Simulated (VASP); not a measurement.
The system is VRu.

```
Ru V
1.0
     2.99000    0.00000    0.00000
     0.00000    2.99000    0.00000
     0.00000    0.00000    2.99000
Ru V
1 1
Direct
  0.00000 0.00000 0.00000
  0.50000 0.50000 0.50000
```

| Property | Result |
| --- | --- |
| Program | VASP 6.6.1 |
| Task | single point |
| Functional | PBE |
| Potentials or basis | VASP PAW PBE potentials, release 64 (Ru_pv, V_sv) |
| Cutoff | 520 eV |
| k mesh | 9 × 9 × 9 |
| Occupations | fermi-dirac, width 0.05 eV |
| Spin | collinear spin, ferromagnetic start |
| Starting moments | [1.0, 2.0] μB |

On this cell: pressure 4.6 GPa; largest force zero by symmetry; net moment 0.51 μB per cell; site moments Ru -0.04; V +0.51 μB; band gap on the k mesh none (metal or under the smearing width).

The same run follows on a disturbed copy (atoms moved at random, drawn with an rms of 0.05 Å):

```xyz
2
Lattice="2.9900 0.0000 0.0000 0.0000 2.9900 0.0000 0.0000 0.0000 2.9900" Properties=species:S:1:pos:R:3 pbc="T T T"
Ru    0.0331    0.0349    0.0143
V     1.4607    1.5105    1.5039
```

What does the disturbed cell give?

The energy (extrapolated to zero smearing) moves by +2.1 meV/atom; pressure 4.8 GPa; largest force 0.127 eV/Å; net moment 0.42 μB per cell; site moments Ru -0.03; V +0.41 μB; band gap on the k mesh none (metal or under the smearing width).

Forces in eV/Å, atoms in the order of the input:
```
Ru  -0.123 -0.032 -0.009
V    0.123  0.032  0.009
```

Stress tensor (GPa, compression positive):
```
4.74 0.09 0.02
0.09 4.80 0.00
0.02 0.00 4.80
```

Of two timed runs behind this (PBE single point; inputs of 2 atoms), the shorter took 34 s of wall time and the longer 5.1 min, on one MPI rank of Intel Xeon Platinum 8488C (Sapphire Rapids). Launch command: `mpirun -np 1 vasp_std > vasp.out`. The hosts were shared with other jobs, which can slow a run.
